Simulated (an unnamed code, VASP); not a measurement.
# AlN (P6_3mc) in two plane-wave programs

Wanted: the spread between two codes on one cell, functional and k mesh. The cell is taken from a series of runs on this material, whose earlier steps may have relaxed, scaled, displaced or heated it; both programs get it as it stands.

Calculated with the unnamed code; plane waves, with VASP 6.6.1 beside it; PBEsol.

**1. The starting structure**

The structure is hexagonal, space group P6_3mc (No. 186). Conventional cell: a = 3.114 Å, b = 3.114 Å, c = 4.984 Å, α = 90.00°, β = 90.00°, γ = 120.00°. Al has 4 N at 1.89 to 1.90 Å nearest. N has 4 Al at 1.89 to 1.90 Å nearest. Farther neighbours and most contacts between anions are not listed.

Coordinates:

```cif
data_structure
_symmetry_space_group_name_H-M 'P6_3mc'
_symmetry_Int_Tables_number 186
_cell_length_a 3.1136
_cell_length_b 3.1136
_cell_length_c 4.9837
_cell_angle_alpha 90.000
_cell_angle_beta 90.000
_cell_angle_gamma 120.000
_cell_volume 41.84
loop_
_atom_site_label
_atom_site_type_symbol
_atom_site_symmetry_multiplicity
_atom_site_Wyckoff_symbol
_atom_site_fract_x
_atom_site_fract_y
_atom_site_fract_z
_atom_site_occupancy
Al1 Al 2 b 0.66667 0.33333 0.49903 1
N1 N 2 b 0.66667 0.33333 0.88097 1
```

**2. VASP: single point, PBEsol**

With cell and atoms fixed, the geometry can't cause a difference; cores, projectors, grids and the points listed under the comparison can.

Lines of VASP's logs that name or quote its potential files are left out.

Input file INCAR:

```
SYSTEM = AlN
PREC = Accurate
ENCUT = 520
EDIFF = 1E-06
NELM = 120
ISMEAR = -1
SIGMA = 0.01
LREAL = .FALSE.
ALGO = Normal
GGA = PS
NBANDS = 14
LORBIT = 11
LWAVE = .FALSE.
LCHARG = .FALSE.
ISIF = 2
LASPH = .TRUE.
GGA_COMPAT = .FALSE.
EFERMI = MIDGAP
```

Input file POSCAR:

```
AlN
1.0
    3.1136073585      0.0000000287      0.0000000000
   -1.5568037041      2.6964630555      0.0000000000
    0.0000000000      0.0000000000      4.9836767961
Al N
2 2
Direct
    0.6666566667      0.3333233333      0.4990300000
    0.3333233333      0.6666566667      0.9990300000
    0.6666566667      0.3333233333      0.8809700000
    0.3333233333      0.6666566667      0.3809700000
```

Input file KPOINTS:

```
Automatic mesh
0
Gamma
10 10 6
0 0 0
```

Potentials, in the order of the species: Al and N (PBE family, release 64).

Run with:

```sh
$ mpirun -np 1 vasp_std
```

Numbers of over 12 decimals in the logs are rounded to 6 here.

Log:

```text
[banner, memory and clock lines left out]
running    1 mpi-ranks, on    1 nodes
 distrk:  each k-point on    1 cores,    1 groups
 distr:  one band on    1 cores,    1 groups

 POSCAR found type information on POSCAR AlN
 POSCAR found :  2 types and       4 ions
|                                                                             |
|               ----> ADVICE to this user running VASP <----                  |
|                                                                             |
|     You enforced a specific xc type in the INCAR file but a different       |
|     [... a line on the potential file left out ...]
|     I HOPE YOU KNOW WHAT YOU ARE DOING!                                     |
|                                                                             |

 LDA part: xc-table for (Slater+PW92), standard interpolation
 POSCAR, INCAR and KPOINTS ok, starting setup
 FFT: planning ... GRIDC
 FFT: planning ... GRID_SOFT
 FFT: planning ... GRID
 WAVECAR not read
 entering main loop
       N       E                     dE             d eps       ncg     rms          rms(c)
DAV:   1     0.441745458459E+02    0.44175E+02   -0.73774E+03  1568   0.102E+03
DAV:   2    -0.320405271598E+02   -0.76215E+02   -0.69873E+02  2206   0.202E+02
DAV:   3    -0.357322619059E+02   -0.36917E+01   -0.36755E+01  2084   0.467E+01
DAV:   4    -0.357583877322E+02   -0.26126E-01   -0.26123E-01  1790   0.454E+00
DAV:   5    -0.357587159265E+02   -0.32819E-03   -0.32817E-03  2114   0.517E-01    0.117E+01
DAV:   6    -0.313579978875E+02    0.44007E+01   -0.11948E+01  1976   0.255E+01    0.425E+00
DAV:   7    -0.313492884709E+02    0.87094E-02   -0.73399E-01  1748   0.590E+00    0.288E+00
DAV:   8    -0.313183952865E+02    0.30893E-01   -0.89512E-02  1856   0.269E+00    0.546E-01
DAV:   9    -0.313121208088E+02    0.62745E-02   -0.20842E-02  2114   0.106E+00    0.250E-01
DAV:  10    -0.313125021408E+02   -0.38133E-03   -0.16532E-03  1772   0.285E-01    0.162E-01
DAV:  11    -0.313124224952E+02    0.79646E-04   -0.14871E-04  2030   0.946E-02    0.349E-02
DAV:  12    -0.313124210005E+02    0.14947E-05   -0.57984E-06  1928   0.218E-02    0.494E-03
DAV:  13    -0.313124205472E+02    0.45335E-06   -0.29895E-06  1970   0.130E-02
   1 F= -.31312421E+02 E0= -.31312421E+02  d E =0.000000E+00
```

Hardware: 1 MPI rank of Intel Xeon Platinum 8488C (Sapphire Rapids), shared host.

From OUTCAR (step 2):

```text
ion  position               nearest neighbor table
   1  0.667  0.333  0.499-   4 1.89   4 1.89   4 1.89   3 1.90   2 3.07   2 3.07   2 3.07   2 3.07
                             2 3.07   2 3.07
   2  0.333  0.667  0.999-   3 1.89   3 1.89   3 1.89   4 1.90   1 3.07   1 3.07   1 3.07   1 3.07
                             1 3.07   1 3.07
   3  0.667  0.333  0.881-   2 1.89   2 1.89   2 1.89   1 1.90
   4  0.333  0.667  0.381-   1 1.89   1 1.89   1 1.89   2 1.90

  LATTYP: Found a hexagonal cell.
 ALAT       =     3.1136073585
 C/A-ratio  =     1.6006118377

 Subroutine GETGRP returns: Found 12 space group operations
 (whereof  1 operations were pure point group operations)

The static configuration has the point symmetry C_1 .
 The point group associated with its full space group is C_6v.

 Found     56 irreducible k-points:

   k-points           NKPTS =     56   k-points in BZ     NKDIM =     56   number of bands    NBANDS=     14

   dimension x,y,z NGX =    24 NGY =   24 NGZ =   40
   dimension x,y,z NGXF=    48 NGYF=   48 NGZF=   80

   ENCUT  =  520.0 eV  38.22 Ry    6.18 a.u.   5.79  5.79  9.27*2*pi/ulx,y,z

   NELECT =      16.0000    total number of electrons

 k-points in reciprocal lattice and weights: Automatic mesh
   0.00000000  0.00000000  0.00000000       0.002
   0.10000000 -0.00000000  0.00000000       0.010
   0.20000000 -0.00000000  0.00000000       0.010
   0.30000000 -0.00000000  0.00000000       0.010
   0.40000000  0.00000000  0.00000000       0.010
   0.50000000  0.00000000  0.00000000       0.005
   0.10000000  0.10000000  0.00000000       0.010
   0.20000000  0.10000000  0.00000000       0.020
   0.30000000  0.10000000  0.00000000       0.020
[...]
0.40000000  0.20000000  0.50000000       0.010
   0.30000000  0.30000000  0.50000000       0.010

 average (electrostatic) potential at core
       1 -71.3906       2 -71.3906       3 -60.0219       4 -60.0219

 E-fermi :   8.1067

 k-point     1 :       0.0000    0.0000    0.0000
  band No.  band energies     occupation
    ...
      4       5.1736      2.00000
      5       5.1736      2.00000
      6       5.8276      2.00000
      7       5.8276      2.00000
      8       6.0502      2.00000
      9      10.1633      0.00000
     10      12.5992      0.00000
     11      16.5427      0.00000
     12      17.0711      0.00000
     13      17.0711      0.00000
    ...

 k-point     2 :       0.1000   -0.0000    0.0000
  band No.  band energies     occupation
    ...
      4       4.5867      2.00000
      5       5.0083      2.00000
      6       5.2546      2.00000
      7       5.8072      2.00000
      8       5.9932      2.00000
      9      10.7418      0.00000
     10      13.1097      0.00000
     11      16.0085      0.00000
     12      16.2598      0.00000
     13      17.4385      0.00000
    ...

 k-point     3 :       0.2000   -0.0000    0.0000
  band No.  band energies     occupation
    ...
      4       3.2670      2.00000
      5       4.1417      2.00000
      6       4.6501      2.00000
      7       5.7044      2.00000
      8       5.7867      2.00000
      9      11.7695      0.00000
     10      13.7503      0.00000
     11      14.6046      0.00000
     12      15.6730      0.00000
     13      17.8980      0.00000
    ...

  Total        0.0024152      0.0024152      0.0041746      0.0000000     -0.0000000      0.0000000
  in kB        0.0924803      0.0924803      0.1598521      0.0000000     -0.0000000      0.0000000
  external PRESSURE =       0.1149376 kB  Pullay stress =       0.0000000 kB

  energy-cutoff  :      520.00
  volume of cell :       41.84
      direct lattice vectors                 reciprocal lattice vectors
     3.113607358  0.000000029  0.000000000     0.321170873  0.185428094  0.000000000
    -1.556803704  2.696463056  0.000000000    -0.000000003  0.370856182  0.000000000
     0.000000000  0.000000000  4.983676796     0.000000000  0.000000000  0.200655067

 POSITION                                       TOTAL-FORCE (eV/Angst)
 -----------------------------------------------------------------------------------
      1.55679      0.89879      2.48700         0.000000     -0.000000     -0.002151
     -0.00002      1.79762      4.97884         0.000000      0.000000     -0.002151
      1.55679      0.89879      4.39047        -0.000000     -0.000000      0.002151
     -0.00002      1.79762      1.89863         0.000000      0.000000      0.002151
 -----------------------------------------------------------------------------------
    total drift:                               -0.000000      0.000000      0.000425

  FREE ENERGIE OF THE ION-ELECTRON SYSTEM (eV)
  ---------------------------------------------------
  free  energy   TOTEN  =       -31.3124205472 eV

  energy  without entropy=      -31.3124205472  energy(sigma->0) =      -31.31242055

 total charge
# of ion       s       p       d       tot
------------------------------------------
    1        0.369   0.441   0.000   0.810
    2        0.369   0.441   0.000   0.810
    3        1.217   2.626   0.000   3.843
    4        1.217   2.626   0.000   3.843
--------------------------------------------------
tot          3.172   6.135   0.000   9.307

[... 3 further parts left out ...]
```

The run ends at a pressure of 0.01 GPa, with forces up to 0.0022 eV/Å.

**3. The unnamed code: single point, PBEsol**

The unnamed code runs on its PAW soft_1 files.

The same cell, functional, mesh and smearing now go to the unnamed code.

Input file input.yaml:

```yaml
crystal:
  lattice:
    - [3.1136073585, 2.87e-08, 0.0]
    - [-1.5568037041, 2.6964630555, 0.0]
    - [0.0, 0.0, 4.9836767961]
  atoms:
    - { symbol: Al, position: [0.6666666667, 0.3333333333, 0.4990341637] }
    - { symbol: Al, position: [0.3333333333, 0.6666666667, 0.9990341637] }
    - { symbol: "N", position: [0.6666666667, 0.3333333333, 0.8809658363] }
    - { symbol: "N", position: [0.3333333333, 0.6666666667, 0.3809658363] }
basis:
  ecutwfc: 420
  xc_grid: 2
hamiltonian:
  xc: pbesol
  pseudopotentials: { kind: paw, paw: { folder: soft_1 }, xc_functional: pbe }
kpoints:
  mp_grid: { grid: [10, 10, 6] }
scf:
  occupations: { method: fermi_dirac, width: 0.01 }
  max_iter: 100
  lower_state_search: "off"
checkpoint:
  write: "../dense.run"
  compress: false
  write_wavefunctions: false
  write_every: 100000
```

Run with:

```sh
$ dft run input.yaml --threads 32 --pin off --max-ram 84787MiB --backend cuda --events-out ev --progress --plain --runs-dir out --max-vram 78GiB
```

Log:

```text
Engine: dft, aarch64-unknown-linux-gnu
Pseudopotentials: kind: paw
Pseudopotential: Al, paw, valence charge 3, recommended cutoff 420 eV (normal), soft_1/Al.paw
Pseudopotential: N, paw, valence charge 5, recommended cutoff 420 eV (normal), soft_1/N.paw
Functional definition: PBEsol
  exchange = pbesol_x
  correlation = pbesol_c
device memory: the entry about to start is reckoned to put 1.2 GiB on a device that reports 174.4 GiB free (of which the cap on the GPU budget leaves the run 78.0 GiB)
GPU FFT provider: cuFFT
GPU libraries: cuBLAS 13.8.1, cuFFT 12.4.0, cuSOLVER 12.3.2
GPU matrix products: emulated (plane waves: as basis.precision tells), large ones in fixed point in workspaces of 1.00 GiB
Crystal: 4 atoms, lattice volume = 41.842 Å³
Basis set: ecut = 420 eV, 809 PW (Γ), exchange–correlation on 48×48×72 points (8 copies of the dense FFT grid, shifted against one another)
Bands: 12, of which v1, the nominal top of the filled ones, is band 8 counted from 1 (7 counted from 0)
Symmetry: 12 space group operations
Space group: P63mc (ITA 186), of the structure as read, at distance tolerance 3.5e-5 Å
k-points: 56 of 600 (time reversal used)
Non-local potential: Al, projectors of the file, l = 0: 2, l = 1: 2, l = 2: 1
Non-local potential: N, projectors of the file, l = 0: 2, l = 1: 2, l = 2: 1
PAW form: soft (Blöchl's): semilocal exchange-correlation on the pseudo side does not see the compensation charge
PAW frozen core: Al, regenerated for the run's functional, and the local potential with it (the file was generated under x = pbe(κ = 0.804, μ = 0.219515), c = pbe(β = 0.066725))
PAW frozen core: N, regenerated for the run's functional, and the local potential with it (the file was generated under x = pbe(κ = 0.804, μ = 0.219515), c = pbe(β = 0.066725))
PAW one-centre angular grid: Al, 110 points (default); XC on 64 Gauss nodes
PAW one-centre angular grid: N, 110 points (default); XC on 64 Gauss nodes
Initial density: superposition of atomic densities (chi_scale 0.1, normalization cell, long waves kept (reshape's long-wave potential 0.00 eV rms))
Initial wavefunctions: pseudopotential atomic-orbital guess
GPU buffer pool allocated for 20736 grid points (all kernels)
GPU transforms: local potential and band sums: pruned to the plane-wave sphere, on 24×24×36
Functional: x = pbesol(κ = 0.804, μ = 0.123457), c = pbesol(β = 0.046)
SCF iter   1: F=—  HF=-1814.635047 eV  |Δ(HF+E_count)|=         —  Δρ=1.30e-1  dr2=8.74e0  Hψ=4193
preconditioner: auto → none  [insulator: Δε(μ)=5.371 eV  Ē_g=14.136 eV  σ=0.010 eV  W_gap=1.00  n_scr=2 (ndim 8)  ℏωp=23.0 eV  f_vac=0.000  D(μ)=0.00/eV (n_scr^D=0)  ε∞_Penn≈3.6]
SCF iter   2: F=—  HF=-1812.040527 eV  |Δ(HF+E_count)|=    2.59e0  Δρ=3.49e-2  dr2=3.67e-1  Hψ=1952
SCF iter   3: F=—  HF=-1811.935812 eV  |Δ(HF+E_count)|=   1.05e-1  Δρ=1.29e-2  dr2=3.97e-2  Hψ=896
SCF iter   4: F=—  HF=-1811.925439 eV  |Δ(HF+E_count)|=   1.04e-2  Δρ=3.59e-4  dr2=1.92e-5  Hψ=895
SCF iter   5: F=—  HF=-1811.925428 eV  |Δ(HF+E_count)|=   1.06e-5  Δρ=5.98e-5  dr2=7.13e-7  Hψ=1124
SCF iter   6: F=-1811.925428 eV  HF=-1811.925428 eV  |Δ(HF+E_count)|=   6.65e-8  Δρ=5.92e-6  dr2=1.40e-8  Hψ=1355
SCF 1 converged in 6 iterations: F = -1811.925428 eV  dr2 = 1.40e-8
  greatest PAW one-centre occupation: 0.787 electrons in one spin orbital (limit 2), on the N atom at site 3 (counted from 0), in its partial waves of l = 0
SCF converged after 6 iterations
Free energy (F): -1811.925428 eV
Harris-Foulkes:  -1811.925428 eV  (|F-HF|=1.11e-8)
Internal energy: -1811.925428 eV  (E = F + TS)
E sigma→0 (E₀):  -1811.925428 eV
Fermi energy:    9.081922 eV
--- Per-component energies (eV) ---
  E_band       = 28.450484
  E_kinetic    = 311.971083
  E_local      = -418.985219  (includes V_loc(G=0)·N_el)
  E_nonlocal   = 89.682753
  E_hartree    = 153.512107
  E_xc         = -195.984291
  E_vxc        = -213.006902  (∫ρ·V_xc dr)
  E_paw        = -1160.730619  (= ΣΔE_a)
  E_vpaw       = -48.234601  (= ΣTr[D̂ρ^β])
  E_aug_tail   = 0.001678  (compensation charges beyond the density's cutoff)
  E_ewald      = -591.487397
  E_core_change = 0.094476  (= ΣΔE_core)
  E_smearing   = -0.000000  (= −TS)
  E_closure    = -0.000000  (closes the sum)
  Σ components = -1811.925428   (vs F -1811.925428, Δ=0.00e0)
```

Run time: 1.2 s. Hardware: 1 × NVIDIA GB200 (shared by up to 2 runs) with 32 threads of Arm Neoverse V2, shared host; peak memory 0.88 GiB.

**4. Side by side**

Known differences besides the potentials themselves: the cutoff is 420 eV in the unnamed code and 520 eV in VASP; the unnamed code makes its cores anew for this functional, VASP keeps those of its PBE data sets. Total energies have different zeros and are not compared.

Compared:

```csv
quantity,unnamed code,VASP,difference
gap on the k mesh (eV),4.097,4.113,-0.017
```

A gap on the mesh is an upper bound, since the band edges may lie between its points.

**5. Results**

| Item | Value |
| --- | --- |
| difference in gap on the k mesh (single point, PBEsol) | -0.017 eV |

What this shows: The difference in gap on the k mesh is -0.017 eV (single point, PBEsol), within the 0.08 eV picked in this series as the mark of a large difference. How closely two codes agree says nothing of how well the functional describes the real material.

[Lines on the potential files, build, host, timing and source positions are cut from VASP's logs without a mark.]

[Logs are printed without paths, hosts, clocks, repeated set-up lines and the standing remarks that a program may print on its own settings, such as how far it seeks lower states.]

[Hosts, paths, dates, database ids (printed as entryN), source tags and the programs' standing remarks are cut or masked in the printed files.]

[VASP runs that did not converge can be left out without a line of their own.]
